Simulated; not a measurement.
Computed with DFT PBE, scalar-relativistic, plane waves, PAW. All cells share a 420 eV cutoff and Γ-centred k meshes spaced at most about 0.3 Å⁻¹ (2π included). No spin polarisation in the final relaxations.

Temperature and zero-point effects are left out. Lower structures may exist.

**Question.** Which of these relaxed structures of AlCl₃ is the lowest in energy?
A.

Space group C2/m (No. 12). a = 6.029 Å, b = 10.441 Å, c = 7.053 Å, α = 90.00°, β = 106.01°, γ = 90.00°
```tsv
atom	site	symmetry	x	y	z
Al	4g	2	0.5000	0.6666	0.0000
Cl	8j	1	0.2547	0.1816	0.8026
Cl	4i	m	0.2005	0.0000	0.1975
```

B.

Space group Pm-3m (No. 221). a = 4.690 Å, b = 4.690 Å, c = 4.690 Å, α = 90.00°, β = 90.00°, γ = 90.00°
| atom | site | symmetry | x | y | z |
| --- | --- | --- | --- | --- | --- |
| Al | 1a | m-3m | 0.0000 | 0.0000 | 0.0000 |
| Cl | 3d | 4/mm.m | 0.0000 | 0.5000 | 0.0000 |

C.

Space group P-62m (No. 189). a = 6.916 Å, b = 6.916 Å, c = 3.144 Å, α = 90.00°, β = 90.00°, γ = 120.00°
```
atom  site  symmetry       x       y       z
  Al    1b      -62m  0.0000  0.0000  0.5000
  Cl    3f       m2m  0.2576  0.0000  0.0000
```

D.

Space group P-6m2 (No. 187). a = 7.702 Å, b = 7.702 Å, c = 6.118 Å, α = 90.00°, β = 90.00°, γ = 120.00°
| atom | site | symmetry | x | y | z |
| --- | --- | --- | --- | --- | --- |
| Al | 1f | -6m2 | 0.6667 | 0.3333 | 0.5000 |
| Cl | 3k | mm2 | 0.5106 | 0.4894 | 0.5000 |

**Answer.** A. It has space group C2/m (No. 12); the next, D, with space group P-6m2 (No. 187), lies 175 meV/atom higher. Counting Cl atoms around Al (those within 1.25 times the shortest such distance or 1.15 times the sum of covalent radii, 1.27 where that leaves under three), the lowest has Al 6 and the next has Al 3.

No dispersion correction is applied, so the spacing and binding between layers, chains or molecules are poorly described (C2/m, P-6m2, P-62m), and this can change margins and order among such cells. The C2/m cell at 26.7 Å³/atom was relaxed from a cell as deposited in COD. Cells relaxed within their symmetry can be saddle points. Some candidate types were left out of the draw beforehand, so a known form may be missing.

Cost: 4 of the runs behind this (PBE cell relaxation; inputs of 4 to 8 atoms) needed 18 to 88 s of wall time each, on one thread of Intel Xeon at 2.5 GHz (Skylake/Cascade Lake). Launch command: `dft run input.yaml --threads 1 --pin off --max-ram 2560MiB --backend cpu --events-out ev --progress --plain --runs-dir out`. The hosts were shared, so the times are rough. The program was a development build.
